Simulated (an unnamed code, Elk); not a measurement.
YSe (Fm-3m): two all-electron programs compared

```
CELL_PARAMETERS angstrom
0.00000 2.85150 2.85150
2.85150 0.00000 2.85150
2.85150 2.85150 0.00000
ATOMIC_POSITIONS crystal
Y 0.50000 0.50000 0.50000
Se 0.00000 0.00000 0.00000
```

Cell and positions are as listed in the database, not relaxed. Both programs use PBEsol, scalar-relativistic bands, a 8×8×8 mesh for the density and a 16×16×16 mesh for the levels. Elk 11.2.3 with local patches: APW+lo, RKmax 7.5, extra and conduction local orbitals on the fine mesh. The unnamed code: LAPW with a basis error target of 1 meV/atom.

**Question.** How do the interband spectra along x compare, as means of ε₂ over windows of 3 eV (independent particles; Gaussian lines of σ = 0.15 eV in the unnamed code, Lorentzian lines of half width 0.14 eV in Elk)?

**Answer.** 

```csv
window (eV),Elk,unnamed code,unnamed code/Elk
3 to 6,5.71,5.90,1.03
6 to 9,6.63,6.88,1.04
9 to 12,1.75,1.63,0.93
12 to 15,1.13,1.12,0.99
15 to 18,0.65,0.64,1.00
18 to 21,0.23,0.21,0.90
21 to 24,0.27,0.23,0.84
24 to 27,1.83,1.97,1.07
```

Lorentzian tails move some weight between windows, most of all next to a gap or a strong peak.

**Question.** And the Drude plasma energy along x?

**Answer.** Elk's sum at the mesh points (smearing 0.14 eV) gives 6.27 eV, the unnamed code's at the mesh points (smearing 0.027 eV) 5.92 eV, and a sum over the unnamed code's slopes with each state quadratic over its cell 6.48 eV. Sums at mesh points hang on mesh and smearing, so their spread is mostly sampling and not basis.

Limits of these numbers: these sums move with the mesh, by several per cent and more for small sheets.

Wall time with 2 atoms in the input: PBEsol band structure in the unnamed code, 1.9 min on one thread of Intel Xeon Platinum 8488C (Sapphire Rapids). Time covers all that its run computed. The hosts were shared with other jobs. The unnamed code was a development build.
